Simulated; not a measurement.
# TiPd2 (I4/mmm): notebook

Aim: see how the results for TiPd2 move with the level of theory and the settings. Levels: PBEsol, LDA. Tasks: phonons, elastic constants, single point, equation of state.

Program: an electronic-structure code. These are calculated values, not measurements. Logs are shortened: lines on timing, memory, paths and dates and some standing lists are left out, and cuts for length are marked.

## (1) The structure

The structure is tetragonal, space group I4/mmm (No. 139). The conventional cell has a = 3.275 Å, b = 3.275 Å, c = 8.776 Å, α = 90.00°, β = 90.00°, γ = 90.00°. Around Pd (site symmetry 4mm) lie 5 Ti at 2.69 to 3.01 Å and 5 Pd at 2.75 to 2.83 Å. Around Ti (site symmetry 4/mmm) lie 10 Pd at 2.69 to 3.01 Å.

The cell comes from a database or a generator and needn't be the stable form of this composition.

## (2) Phonons, PBEsol

File input.yaml:

```yaml
crystal:
  lattice:
    - [-1.637398, 1.637398, 4.388233]
    - [1.637398, -1.637398, 4.388233]
    - [1.637398, 1.637398, -4.388233]
  atoms:
    - { symbol: Pd, position: [0.343135, 0.343135, 0.0] }
    - { symbol: Pd, position: [0.656865, 0.656865, 0.0] }
    - { symbol: Ti, position: [0.0, 0.0, 0.0] }
hamiltonian:
  xc: pbesol
  pseudopotentials: { kind: paw }
kpoints:
  mp_grid: { grid: [10, 10, 10] }
scf:
  occupations: { method: fermi_dirac, width: 0.05 }
phonons:
  method: dfpt
```

Potentials or basis: built-in PAW.

Run with:

```sh
$ dft run input.yaml --threads 2 --pin off --max-ram 5632MiB --backend cpu --events-out ev --progress --plain --runs-dir out
```

What it wrote:

```text
Warning: RAYON_NUM_THREADS=2 ignored (pool sized by the plan → 2); use --threads N
zone centre: on kpoints.mp_grid the ground state, and the responses unless they are solved on pairs of k-points, stand on 171 of the mesh's 1000 k-points, reduced under 4 symmetry operations, with k and −k counted as one. Each operation leaves every solved displacement unchanged or reverses it
Engine: dft, x86_64-unknown-linux-gnu
Pseudopotentials: kind: paw
Pseudopotential: Pd, paw, valence charge 18, recommended cutoff 420 eV (normal), Pd.paw
Pseudopotential: Ti, paw, valence charge 12, recommended cutoff 420 eV (normal), Ti.paw
Functional definition: PBEsol
  exchange = pbesol_x
  correlation = pbesol_c
Crystal: 3 atoms, lattice volume = 47.061 Å³
Basis set: ecut = 420 eV, 939 PW (Γ), exchange–correlation on 72×72×72 points (8 copies of the dense FFT grid, shifted against one another)
Bands: 29, of which v1, the nominal top of the filled ones, is band 24 counted from 1 (23 counted from 0)
Symmetry: 16 space group operations
k-points: 171 of 1000 (irreducible under 4 space group operations, time reversal used)
Non-local potential: Pd, projectors of the file, l = 0: 2, l = 1: 2, l = 2: 2, l = 3: 1
Non-local potential: Ti, projectors of the file, l = 0: 3, l = 1: 2, l = 2: 3, l = 3: 1
PAW form: soft (Blöchl's): semilocal exchange-correlation on the pseudo side does not see the compensation charge
PAW frozen core: Pd, regenerated for the run's functional, and the local potential with it (the file was generated under x = pbe(κ = 0.804, μ = 0.2195149727645171), c = pbe(β = 0.06672455060314922))
PAW frozen core: Ti, regenerated for the run's functional, and the local potential with it (the file was generated under x = pbe(κ = 0.804, μ = 0.2195149727645171), c = pbe(β = 0.06672455060314922))
PAW one-centre angular grid: Pd, 590 points (default); XC on 64 Gauss nodes
PAW one-centre angular grid: Ti, 590 points (default); XC on 64 Gauss nodes
Initial density: superposition of atomic densities (neutral atoms: chi_scale 0, normalization atom), corrected by the library's trained network
Initial wavefunctions: pseudopotential atomic-orbital guess
Functional: x = pbesol(κ = 0.804, μ = 0.12345679012345678), c = pbesol(β = 0.046)
SCF iter   1: F=—  HF=-16289.073811 eV  |F-HF|=—  |Δ(HF+E_count)|=         —  Δρ=9.70e-3  dr2=3.68e-2  ethr=1.77e-3  ⟨swp⟩=5.5  Hψ=17938  notcnv=0
preconditioner: auto → Kerker (q_TF=auto, 2.737 Å⁻¹)  [metal: Δε(μ)=0.018 eV  Ē_g=4.681 eV  σ=0.050 eV  W_gap=0.09  n_scr=14 (ndim 8)  ℏωp=26.5 eV  f_vac=0.000  D(μ)=1.99/eV (n_scr^D=14)]
SCF iter   2: F=—  HF=-16289.067637 eV  |F-HF|=—  |Δ(HF+E_count)|=   6.17e-3  Δρ=3.83e-3  dr2=4.76e-3  ethr=7.66e-5  ⟨swp⟩=2.6  Hψ=9095  notcnv=0
SCF iter   3: F=—  HF=-16289.066700 eV  |F-HF|=—  |Δ(HF+E_count)|=   9.37e-4  Δρ=9.90e-4  dr2=3.15e-4  ethr=9.92e-6  ⟨swp⟩=2.1  Hψ=6720  notcnv=0
SCF iter   4: F=—  HF=-16289.066662 eV  |F-HF|=—  |Δ(HF+E_count)|=   3.73e-5  Δρ=1.54e-4  dr2=1.42e-5  ethr=6.55e-7  ⟨swp⟩=2.1  Hψ=6689  notcnv=0
SCF iter   5: F=—  HF=-16289.066655 eV  |F-HF|=—  |Δ(HF+E_count)|=   7.25e-6  Δρ=3.97e-5  dr2=1.18e-6  ethr=2.96e-8  ⟨swp⟩=2.1  Hψ=6779  notcnv=0
SCF iter   6: F=—  HF=-16289.066654 eV  |F-HF|=—  |Δ(HF+E_count)|=   1.38e-6  Δρ=8.98e-6  dr2=2.17e-8  ethr=2.46e-9  ⟨swp⟩=2.3  Hψ=6637  notcnv=0
SCF iter   7: F=—  HF=-16289.066654 eV  |F-HF|=—  |Δ(HF+E_count)|=  5.68e-10  Δρ=2.81e-6  dr2=2.62e-9  ethr=4.53e-11  ⟨swp⟩=2.0  Hψ=8669  notcnv=0
SCF iter   8: F=—  HF=-16289.066654 eV  |F-HF|=—  |Δ(HF+E_count)|=  4.37e-11  Δρ=7.49e-7  dr2=1.51e-10  ethr=5.45e-12  ⟨swp⟩=2.2  Hψ=7151  notcnv=0
SCF iter   9: F=-16289.066654 eV  HF=-16289.066654 eV  |F-HF|=3.64e-12  |Δ(HF+E_count)|=  3.64e-12  Δρ=1.55e-7  dr2=8.84e-12  ethr=1.00e-12  ⟨swp⟩=5.0  Hψ=20043  notcnv=0
SCF 1 converged in 9 iterations: F = -16289.066654 eV  dr2 = 8.84e-12
DFPT response loops at Γ: preconditioner auto → Kerker (q_TF=auto, 2.737 Å⁻¹) (partly filled bands, converged f_vac=0.000); β = 1.00, the filter's whole step (`scf.mixing.beta` (0.50) is not read by the response loops under this deck's `scf.mixing.preconditioner`; to damp them name `kerker` or `kerker_dos`, under which they read `scf.mixing.beta`, and type it under 1.00, their step now; both keys bind the ground state too); Broyden in place of MSR1
SCF converged after 9 iterations
Free energy (F): -16289.066654 eV
Harris-Foulkes:  -16289.066654 eV  (|F-HF|=3.64e-12)
Internal energy: -16289.049938 eV  (E = F + TS)
E sigma→0 (E₀):  -16289.058296 eV
Entropy (-TS):   -0.016716 eV (-5.572 meV/atom)
Fermi energy:    17.394837 eV
--- Per-component energies (eV) ---
  E_band       = -487.160327
  E_kinetic    = 1298.236714
  E_local      = -4587.451379  (includes V_loc(G=0)·N_el)
  E_nonlocal   = 444.236687
  E_hartree    = 1865.381432
  E_xc         = -432.801468
  E_vxc        = -544.795032  (∫ρ·V_xc dr)
  E_paw        = -8390.773705  (= ΣΔE_a)
  E_vpaw       = -828.150607  (= ΣTr[D̂ρ^β])
  E_aug_tail   = 0.000543  (compensation charges beyond the density's cutoff)
  E_ewald      = -6486.623194
  E_core_change = 0.744433  (= ΣΔE_core)
  E_smearing   = -0.016716  (= −TS)
  E_closure    = 0.000000  (closes the sum)
  Σ components = -16289.066654   (vs F -16289.066654, Δ=0.00e0)
--- Band table (eV; the first three rows and the last of 171) ---
  k-point 0: bands = ["-66.9632", "-66.9297", "-39.7182", "-32.7655", "-32.7275", "-32.7275", "-32.6537", "-32.6537", "-32.5730", "-16.0474", "-15.9909", "-15.9909", "10.3509", "13.2077", "13.3997", "13.6828", "13.9806", "14.2947", "14.8044", "14.8044", "15.0735", "15.0735", "15.9589", "16.9032", "18.3060", "18.3068", "18.3068", "19.4971", "22.1991"]
  k-point 1: bands = ["-66.9618", "-66.9306", "-39.7166", "-32.7675", "-32.7315", "-32.7247", "-32.6591", "-32.6551", "-32.5726", "-16.0447", "-16.0019", "-16.0006", "10.6839", "13.2961", "13.5290", "13.6865", "13.9029", "14.3012", "14.7471", "14.7674", "14.7674", "15.2053", "15.7256", "17.0692", "18.2918", "18.3448", "18.5568", "19.5539", "22.5710"]
  k-point 2: bands = ["-66.9580", "-66.9329", "-39.7121", "-32.7710", "-32.7419", "-32.7148", "-32.6755", "-32.6587", "-32.5740", "-16.0386", "-16.0292", "-16.0260", "11.5478", "13.5052", "13.5499", "13.7440", "13.8547", "14.2877", "14.4325", "14.4992", "14.6924", "15.4861", "15.8670", "17.2445", "18.1900", "18.5090", "18.7846", "19.4050", "23.4967"]
  k-point 170: bands = ["-66.9540", "-66.9390", "-39.7190", "-32.7388", "-32.7388", "-32.6805", "-32.6568", "-32.6423", "-32.6423", "-16.0517", "-15.9903", "-15.9903", "12.2936", "12.3858", "12.4423", "12.7158", "14.1249", "14.1249", "14.7396", "14.8660", "15.3194", "15.6288", "15.6288", "16.6992", "17.9234", "19.1785", "19.1785", "19.3359", "19.7009"]
--- Phonons (Γ-DFPT): 4 representative perturbations + reference, on 171 of 1000 k-points (Σ response iterations 14) ---
  k mesh reduced under 4 symmetry operations, with k and −k counted as one. Each operation leaves every solved displacement unchanged or reverses it
  ASR residual: 5.112e-4 → 0.000e0 eV/Å²; symmetrization residual: 7.761e-6 eV/Å²
  ASR residual per site (eV/Å²): 1.53e-4 1.53e-4 5.11e-4
  Γ frequencies (cm⁻¹): 0.00 0.00 0.00 123.57 123.57 176.23 176.23 177.36 192.11
  non-analytic LO–TO correction: not included (Born effective charges unavailable; polar crystals: no LO–TO splitting at Γ)
```

Run time: 55 s. Hardware: 2 threads of AMD EPYC 7R43 (Zen 3), shared host; peak memory 0.99 GiB.

Results:

```
Free energy                   : -16289.0667 eV
Band gap on the k mesh        : none (metal or under the smearing width)
Highest phonon frequency at Γ : 192 cm⁻¹
```

Phonon frequencies in cm⁻¹ (negative: imaginary):
| q point | frequencies |
| --- | --- |
| (0.000, 0.000, 0.000) | 0 0 0 124 124 176 176 177 192 |

Caveat: the PAW data sets come from PBE, with cores solved anew for the run's functional, which leaves a small shift of forces and pressure.

## (3) Elastic constants, PBEsol

input.yaml, as its differences from that of step 2:

```diff
@@ -16,3 +16,7 @@
   occupations: { method: fermi_dirac, width: 0.05 }
-phonons:
-  method: dfpt
+output:
+  forces: true
+  stress: true
+elastic:
+  mode: clamped_ion
+  stencil: two_point
```

Potentials or basis: built-in PAW.

Run with:

```sh
$ dft run input.yaml --threads 2 --pin off --max-ram 5632MiB --backend cpu --events-out ev --progress --plain --runs-dir out
```

What it wrote:

```text
Warning: RAYON_NUM_THREADS=2 ignored (pool sized by the plan → 2); use --threads N
[... 7 set-up lines as earlier in the session ...]
Crystal: 3 atoms, lattice volume = 47.061 Å³
Basis set: ecut = 420 eV, 939 PW (Γ), exchange–correlation on 72×72×72 points (8 copies of the dense FFT grid, shifted against one another)
Bands: 29, of which v1, the nominal top of the filled ones, is band 24 counted from 1 (23 counted from 0)
[... 1 set-up line as earlier in the session ...]
Space group: I4/mmm (ITA 139), of the structure as read, at distance tolerance 3.6e-5 Å
k-points: 102 of 1000
[... 10 set-up lines as earlier in the session ...]
SCF iter   1: F=—  HF=-16289.073728 eV  |F-HF|=—  |Δ(HF+E_count)|=         —  Δρ=9.70e-3  dr2=3.68e-2  ethr=1.77e-3  ⟨swp⟩=5.5  Hψ=10695  notcnv=0
preconditioner: auto → Kerker (q_TF=auto, 2.737 Å⁻¹)  [metal: Δε(μ)=0.018 eV  Ē_g=4.681 eV  σ=0.050 eV  W_gap=0.09  n_scr=14 (ndim 8)  ℏωp=26.5 eV  f_vac=0.000  D(μ)=1.99/eV (n_scr^D=14)]
SCF iter   2: F=—  HF=-16289.067637 eV  |F-HF|=—  |Δ(HF+E_count)|=   6.09e-3  Δρ=3.83e-3  dr2=4.76e-3  ethr=7.66e-5  ⟨swp⟩=2.6  Hψ=5403  notcnv=0
[... 138 lines left out ...]
  k-point 2: bands = ["-66.9580", "-66.9329", "-39.7121", "-32.7710", "-32.7419", "-32.7148", "-32.6755", "-32.6587", "-32.5740", "-16.0386", "-16.0292", "-16.0260", "11.5478", "13.5052", "13.5499", "13.7440", "13.8547", "14.2877", "14.4325", "14.4992", "14.6924", "15.4861", "15.8670", "17.2445", "18.1900", "18.5090", "18.7846", "19.4050", "23.4967"]
  k-point 101: bands = ["-66.9540", "-66.9390", "-39.7190", "-32.7388", "-32.7388", "-32.6805", "-32.6568", "-32.6423", "-32.6423", "-16.0517", "-15.9903", "-15.9903", "12.2936", "12.3858", "12.4423", "12.7158", "14.1249", "14.1249", "14.7396", "14.8660", "15.3194", "15.6288", "15.6288", "16.6992", "17.9234", "19.1785", "19.1785", "19.3359", "19.7009"]
--- Elastic constants: 4 strain directions × 2 members + reference (group order 16) ---
  dense FFT box of the reference and of every strained cell: 36×36×36
  strains applied: 11, 33, 23, 12; error gains: componentwise 1.00 (the most a stress slope's error grows in a printed constant), spectral 1.41 (1 for all six strains in a standard setting)
  C = ∂σ_k/∂η_j (tension-positive GPa; Voigt order 11 22 33 23 13 12):
       157.737    162.608    108.763     -0.000     -0.000     -0.000
       162.608    157.737    108.763     -0.000     -0.000     -0.000
       107.989    107.989    236.323      0.000     -0.000     -0.000
         0.000      0.000      0.000     66.994     -0.000      0.000
         0.000      0.000      0.000      0.000     66.994     -0.000
         0.000     -0.000      0.000      0.000     -0.000     85.072
  reference stress σ⁰ (GPa):      8.104      8.104      8.912      0.000     -0.000     -0.000
  C* (energy form; C + prestress term) asymmetry max|C*_kj − C*_jk| = 3.404e-2 GPa — a small one proves nothing (zero by symmetry where the batch's group is 432, −43m or m−3m); a large one is finite-difference/SCF noise where every solve meets its electron count
  moduli (Voigt/Reuss/Hill, GPa): K = 145.61/145.25/145.43   G = 55.31/-14.19/20.56   E = 58.90   ν = 0.433
  mechanically stable: NO (min eigenvalue of sym C = -4.87 GPa)
  strain η (Voigt 11):  stress-route row diagonal C_11 = 157.74 GPa, energy-path curvature d²(F+E_count+ΔE)/dδ²/Ω₀ = 157.75 GPa
         δ    σ_11 (GPa)             F (eV)   n_scf  n_hpsi   n_pw
    -2.000e-3       7.7867      -16289.0713209      10   99103    937
     2.000e-3       8.4177      -16289.0617994       6   61267    943
  strain η (Voigt 33):  stress-route row diagonal C_33 = 236.32 GPa, energy-path curvature d²(F+E_count+ΔE)/dδ²/Ω₀ = 236.39 GPa
         δ    σ_33 (GPa)             F (eV)   n_scf  n_hpsi   n_pw
    -2.000e-3       8.4339      -16289.0717482      10   54662    939
     2.000e-3       9.3792      -16289.0612774       6   35885    943
  strain η (Voigt 23):  stress-route row diagonal C_44 = 66.99 GPa, energy-path curvature d²(F+E_count+ΔE)/dδ²/Ω₀ = 62.74 GPa
         δ    σ_23 (GPa)             F (eV)   n_scf  n_hpsi   n_pw
    -2.000e-3      -0.1340      -16289.0666161       8  133878    941
     2.000e-3       0.1340      -16289.0666161       5   94093    941
  strain η (Voigt 12):  stress-route row diagonal C_66 = 85.07 GPa, energy-path curvature d²(F+E_count+ΔE)/dδ²/Ω₀ = 81.05 GPa
         δ    σ_12 (GPa)             F (eV)   n_scf  n_hpsi   n_pw
    -2.000e-3      -0.1701      -16289.0666054       7   74759    940
     2.000e-3       0.1701      -16289.0666054       5   57330    940
```

Wall time 41 s (2 threads of AMD EPYC 7R43 (Zen 3), shared host); peak memory 0.66 GiB.

What came out:

```yaml
Free_energy: -16289.0667 eV
Pressure: -8.4 GPa
Largest_force: 0.088 eV/Å
Band_gap_on_the_k_mesh: none (metal or under the smearing width)
Voigt_bulk_modulus: 146 GPa
```

Forces in eV/Å, atoms in the order of the input:
```
Pd   0.000  0.000  0.088
Pd   0.000  0.000 -0.088
Ti   0.000  0.000  0.000
```

Stress tensor (GPa, compression positive):
```
-8.10  0.00  0.00
 0.00 -8.10  0.00
 0.00  0.00 -8.91
```

Levels at points of the mesh, in eV from the Fermi level:
| k point | band 20 | band 21 | band 22 | band 23 | band 24 | band 25 | band 26 | band 27 | band 28 | band 29 |
| --- | --- | --- | --- | --- | --- | --- | --- | --- | --- | --- |
| (0.00, 0.00, 0.00) | -2.59 | -2.32 | -2.32 | -1.44 | -0.49 | 0.91 | 0.91 | 0.91 | 2.10 | 4.80 |
| (0.00, 0.00, -0.50) | -1.49 | -1.41 | -1.18 | -0.95 | -0.93 | 0.46 | 1.54 | 1.58 | 2.29 | 5.46 |
| (0.00, -0.50, 0.00) | -2.52 | -2.01 | -1.21 | -0.97 | 0.06 | 0.72 | 1.33 | 1.42 | 1.83 | 2.35 |
| (-0.50, -0.50, -0.50) | -2.53 | -2.08 | -1.77 | -1.77 | -0.70 | 0.53 | 1.78 | 1.78 | 1.94 | 2.31 |

Elastic tensor in Voigt notation (GPa, ions clamped, in the Cartesian axes of the cell as first typed):
```
158 163 109   0   0   0
163 158 109   0   0   0
108 108 236   0   0   0
  0   0   0  67   0   0
  0   0   0   0  67   0
  0   0   0   0   0  85
```

Caveat: the cell is more than 3 GPa from zero pressure, which shifts response properties; the elastic tensor has a negative eigenvalue, so either the cell is unstable as it stands or the mesh is too thin; the PAW data sets come from PBE, with cores solved anew for the run's functional, which leaves a small shift of forces and pressure.

(Continued in part 2 of 2.)
